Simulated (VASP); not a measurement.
The system is Mg3Sb2.

```
Sb Mg
1.0
     4.58200    0.00000    0.00000
    -2.29100    3.96813    0.00000
     0.00000    0.00000    7.24400
Sb Mg
2 3
Direct
  0.66667 0.33333 0.76500
  0.33333 0.66667 0.23500
  0.00000 0.00000 0.00000
  0.66667 0.33333 0.37000
  0.33333 0.66667 0.63000
```

- Program: VASP 6.6.1
- Task: relaxation of cell and atoms
- Functional: vdW-DF-cx
- Potentials or basis: VASP PAW PBE potentials, release 64 (Sb, Mg)
- Cutoff: 600 eV
- k mesh: 7 × 7 × 4
- Occupations: fermi-dirac, width 0.05 eV
- Spin: no spin polarisation

At the start: pressure 0.1 GPa; volume 26.34 Å³/atom.

Q: How do energy, volume and symmetry change on relaxing?

A: Over 7 steps the energy falls by 8.2 meV/atom and the volume is 26.11 Å³/atom (-0.9 %); space group P-3m1 (No. 164, to 0.05 Å).

Step by step:
| step | energy change (eV) | largest force (eV/Å) | pressure (GPa) | volume (Å³) |
| --- | --- | --- | --- | --- |
| 1 | 0.0000 | 0.5021 | 0.11 | 131.71 |
| 2 | -0.0225 | 0.3080 | -0.19 | 132.04 |
| 3 | -0.0322 | 0.0798 | -0.52 | 132.48 |
| 4 | -0.0391 | 0.0332 | 0.05 | 130.55 |
| 5 | -0.0394 | 0.0318 | 0.19 | 130.10 |
| 6 | -0.0408 | 0.0076 | 0.01 | 130.49 |
| 7 | -0.0408 | 0.0049 | -0.01 | 130.54 |

Final structure:
```
Sb Mg
1.0
     4.57046    0.00000    0.00000
    -2.28523    3.95814    0.00000
     0.00000    0.00000    7.21572
Sb Mg
2 3
Direct
  0.66667 0.33333 0.77592
  0.33333 0.66667 0.22409
  0.00000 0.00000 0.00000
  0.66667 0.33333 0.36742
  0.33333 0.66667 0.63258
```

Caveat: the PAW data sets were made with another functional, which shifts forces and pressure a little.

Time and hardware: the vdW-DF-cx cell relaxation behind this (5 atoms in its input) took 12 min of wall time on one MPI rank of Intel Xeon Platinum 8375C (Ice Lake). Command: `mpirun -np 1 vasp_std > vasp.out`. The host was shared, so the time is rough.
